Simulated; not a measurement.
CdCl2:

```
Cd Cl
1.0
     1.92500    1.11140    5.82000
    -1.92500    1.11140    5.82000
     0.00000   -2.22280    5.82000
Cd Cl
1 2
Direct
  0.00000 0.00000 0.00000
  0.75000 0.75000 0.75000
  0.25000 0.25000 0.25000
```

Base run:

| Quantity | Value |
| --- | --- |
| Program | unnamed code |
| Functional | PBEsol |
| Potentials or basis | built-in PAW |
| Cutoff | 420 eV (not typed: the program's choice for these potentials) |
| k mesh | 8 × 8 × 8 |
| Occupations | fermi-dirac, width 0.05 eV |
| Spin | no spin polarisation |

Its results: band gap on the k mesh 3.27 eV, indirect (least direct gap 3.48 eV); pressure -1.4 GPa; largest force 0.319 eV/Å.

Question: The run is repeated on the same cell with these changes: functional from PBEsol to LDA. What comes out?

Answer: Band gap on the k mesh 3.08 eV, indirect (least direct gap 3.29 eV); pressure -3.6 GPa; largest force 0.462 eV/Å.

LDA binds more tightly than PBEsol, so the same cell stands under less pressure.

Caveats: the cell's inner coordinates are idealised or old, which leaves forces on the atoms; the PAW data sets come from PBE, with cores solved anew for the run's functional, which leaves a small shift of forces and pressure.

Wall-clock times with 3 atoms in the input: PBEsol band structure, 7 s on 2 threads of Arm Neoverse V1; LDA band structure, 13 s on one thread of Intel Xeon at 2.3 GHz. Each time covers all that its run computed. The hosts were shared, and the program was a development build.
